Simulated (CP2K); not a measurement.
AlIr under changes of volume

One of the cells (13.427 Å³/atom); the others are scaled copies at fixed shape and fractional positions:

```xyz
2
Lattice="2.9946 0.0000 0.0000 0.0000 2.9946 0.0000 0.0000 0.0000 2.9946" Properties=species:S:1:pos:R:3 pbc="T T T"
Ir    1.4973    1.4973    1.4973
Al    0.0000    0.0000    0.0000
```

The cell comes from a database or a generator and needn't be the stable form of this composition.

| Item | Value |
| --- | --- |
| Program | CP2K 2026.2 |
| Functional | LDA |
| Potentials or basis | GTH_POTENTIALS Ir GTH-PADE-q17, Al GTH-PADE-q3; TZVP-MOLOPT-PBE-GTH basis |
| Density cutoff | 6123 eV |
| k mesh | 9 × 9 × 9 |
| Occupations | fermi-dirac, width 0.1 eV |
| Spin | no spin polarisation |

```csv
volume (Å³/atom),energy over the lowest point (meV/atom),pressure (GPa)
12.621,0.00,-3.0
12.890,?,?
13.158,25.98,-12.0
13.427,49.68,-15.9
13.695,79.73,-19.5
13.964,115.56,-22.8
14.232,156.63,-25.8
```

Task: What does the run at 12.890 Å³/atom give?

Result: Energy over the lowest point 9.21 meV/atom; pressure -7.7 GPa.

Worked out: A Birch-Murnaghan fit of order 3 (a polynomial in V^(-2/3)) to the other rows has its minimum at 12.46 Å³/atom, just outside them, with B0 = V·E''(V) = 242 GPa and B' = 3.2. It gives 9.22 meV/atom at 12.890 Å³/atom, against the run's 9.21, and -dE/dV = -7.8 GPa, against -7.7.

Energies are extrapolated to zero smearing.

Caveats: the basis of atomic orbitals isn't converged, which shifts pressures, moduli and gaps.

Cost: 7 timed runs behind this (LDA single point; inputs of 2 atoms) took 46 to 58 s of wall time each (median 52 s), on one thread of AMD EPYC 9R45 (Zen 5). Launch command: `OMP_NUM_THREADS=1 cp2k.psmp -i alir_eos.inp -o alir_eos.out`. The hosts were shared with other jobs.
